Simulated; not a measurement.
**Calculated O-17 NMR of the central transition for P4N6O**

Cell: a Materials Project structure (computed, not necessarily an observed phase), taken as it stands.

```cif
data_P4N6O
_symmetry_space_group_name_H-M 'Pnnm'
_symmetry_Int_Tables_number 58
_cell_length_a 6.1034
_cell_length_b 6.8399
_cell_length_c 6.8233
_cell_angle_alpha 90.000
_cell_angle_beta 90.000
_cell_angle_gamma 90.000
loop_
_atom_site_label
_atom_site_type_symbol
_atom_site_symmetry_multiplicity
_atom_site_Wyckoff_symbol
_atom_site_fract_x
_atom_site_fract_y
_atom_site_fract_z
P1 P 4 f 0.0000 0.5000 0.8141
P5 P 4 g 0.2946 0.3601 0.5000
N9 N 8 h 0.1756 0.3801 0.7011
N17 N 4 g 0.3982 0.1371 0.5000
O O 2 a 0.5000 0.5000 0.5000
```

One atom of each set is listed.

Method: Kohn–Sham DFT, r2SCAN, plane waves and PAW, scalar-relativistic, 500 eV cutoff, Γ-centred 4×4×4 k-points, Fermi–Dirac smearing 0.02 eV.

O-17 has I = 5/2 and Q = -25.58 mb (Pyykkö 2018); at 11.7 T its Larmor frequency is ν₀ = 67.6 MHz. Only the quadrupole interaction is simulated: positions count from each site's isotropic chemical shift, and J coupling is left out, as are shift anisotropy and dipolar coupling, which fast spinning averages.

Simulated pattern of one O site (fast magic-angle spinning, Gaussian broadening 0.8 kHz):

```csv
offset (kHz),height
-22.63,0
-22.08,1
-21.53,4
-20.98,6
-20.43,6
-19.88,6
-19.33,6
-18.78,7
-18.24,7
-17.69,7
-17.14,7
-16.59,7
-16.04,7
-15.49,8
-14.94,9
-14.39,21
-13.84,52
-13.29,78
-12.74,82
-12.19,64
-11.64,54
-11.09,50
-10.54,47
-9.99,46
-9.44,45
-8.89,44
-8.34,45
-7.79,45
-7.24,47
-6.70,49
-6.15,52
-5.60,56
-5.05,63
-4.50,78
-3.95,100
-3.40,93
-2.85,65
-2.30,25
-1.75,2
-1.20,0
```

Question: Which |C_Q| and η does the pattern imply?

Answer: The pattern spans 19.2 kHz before broadening and its centre of gravity is at -8.68 kHz, which fixes P_Q; the places of the horns and steps fix η. That gives P_Q = 9.88 MHz, |C_Q| = 9.86 MHz and η = 0.11. The sign of C_Q can't be read from the pattern.

At O V_zz points along the line of its two bonds (within 1°).

The run behind this (22 atoms in its input) took 1.9 min of wall time on one thread of Intel Xeon Platinum 8259CL (Skylake/Cascade Lake). Launch command: `dft run input.yaml --threads 1 --pin off --max-ram 2560MiB --backend cpu --events-out ev --progress --plain --runs-dir out`. The host was shared, and the program was a development build.
